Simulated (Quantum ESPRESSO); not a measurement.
Write the native input for Quantum ESPRESSO 7.5 that does the following.

* Task: dielectric tensor
* Functional: PBE
* Potentials or basis: PseudoDojo 0.4.1 SR PBE standard
* Cutoff: 1007 eV
* Density cutoff: 4027 eV
* k mesh: 4 × 4 × 4, shifted
* Occupations: fermi-dirac, width 0.05 eV
* Spin: no spin polarisation
* Mixing beta: 0.5
* Most SCF iterations: 120
* SCF threshold: 6e-10 Ry

The system is K2S.

```
K S
1.0
     0.00000    3.70694    3.70694
     3.70694    0.00000    3.70694
     3.70694    3.70694    0.00000
K S
2 1
Cartesian
  1.8535 1.8535 1.8535
  5.5604 5.5604 5.5604
  0.0000 0.0000 0.0000
```

The cell is a database's computed one.

These files were run (other wordings do the same):

pw.in

```
&CONTROL
  calculation = 'scf'
  prefix = 'pwscf'
  outdir = './tmp'
  pseudo_dir = './pseudo'
  tprnfor = .true.
  tstress = .true.
  disk_io = 'low'
/
&SYSTEM
  ibrav = 0
  nat = 3
  ntyp = 2
  ecutwfc = 74
  nbnd = 19
  occupations = 'smearing'
  smearing = 'fd'
  degauss = 0.00367493
/
&ELECTRONS
  conv_thr = 6d-10
  electron_maxstep = 120
  mixing_beta = 0.5
/
ATOMIC_SPECIES
K     39.0983 K.upf
S     32.0600 S.upf
CELL_PARAMETERS angstrom
   0.0000000000    3.7069394613    3.7069394613
   3.7069394613    0.0000000000    3.7069394613
   3.7069394613    3.7069394613    0.0000000000
ATOMIC_POSITIONS angstrom
K      1.8534697306    1.8534697306    1.8534697306
K      5.5604091920    5.5604091920    5.5604091920
S      0.0000000000    0.0000000000    0.0000000000
K_POINTS automatic
4 4 4 1 1 1
```

scf2.in

```
&CONTROL
  calculation = 'scf'
  prefix = 'pwscf'
  outdir = './tmp'
  pseudo_dir = './pseudo'
  tprnfor = .true.
  tstress = .true.
  disk_io = 'low'
/
&SYSTEM
  ibrav = 0
  nat = 3
  ntyp = 2
  ecutwfc = 74
  nbnd = 19
  occupations = 'fixed'
/
&ELECTRONS
  conv_thr = 1d-13
  electron_maxstep = 120
  mixing_beta = 0.5
  startingpot = 'file'
  startingwfc = 'file'
/
ATOMIC_SPECIES
K     39.0983 K.upf
S     32.0600 S.upf
CELL_PARAMETERS angstrom
   0.0000000000    3.7069394613    3.7069394613
   3.7069394613    0.0000000000    3.7069394613
   3.7069394613    3.7069394613    0.0000000000
ATOMIC_POSITIONS angstrom
K      1.8534697306    1.8534697306    1.8534697306
K      5.5604091920    5.5604091920    5.5604091920
S      0.0000000000    0.0000000000    0.0000000000
K_POINTS automatic
4 4 4 1 1 1
```

ph.in

```
dielectric of K2S
&INPUTPH
  prefix = 'pwscf'
  outdir = './tmp'
  tr2_ph = 1d-18
  fildyn = 'dyn'
  niter_ph = 90
  alpha_mix(1) = 0.7
  epsil = .true.
  trans = .false.
  zeu = .true.
/
0.0000000000 0.0000000000 0.0000000000
```

Potentials or basis: PseudoDojo 0.4.1 SR PBE standard.

The run is started by

```console
$ OMP_NUM_THREADS=1 pw.x -in pw.in > pw.out
$ OMP_NUM_THREADS=1 pw.x -in scf2.in > scf2.out
$ OMP_NUM_THREADS=1 ph.x -in ph.in > ph.out
```

Results of the run:

```
Pressure                                : 0.4 GPa
Electronic dielectric tensor (diagonal) : 3.10
Born charges (mean of the diagonal)     : K +0.97; S -1.95 e
```

Wall time 3.8 min on 1 thread of Arm Neoverse V2, on a shared host, peak memory 0.18 GiB.
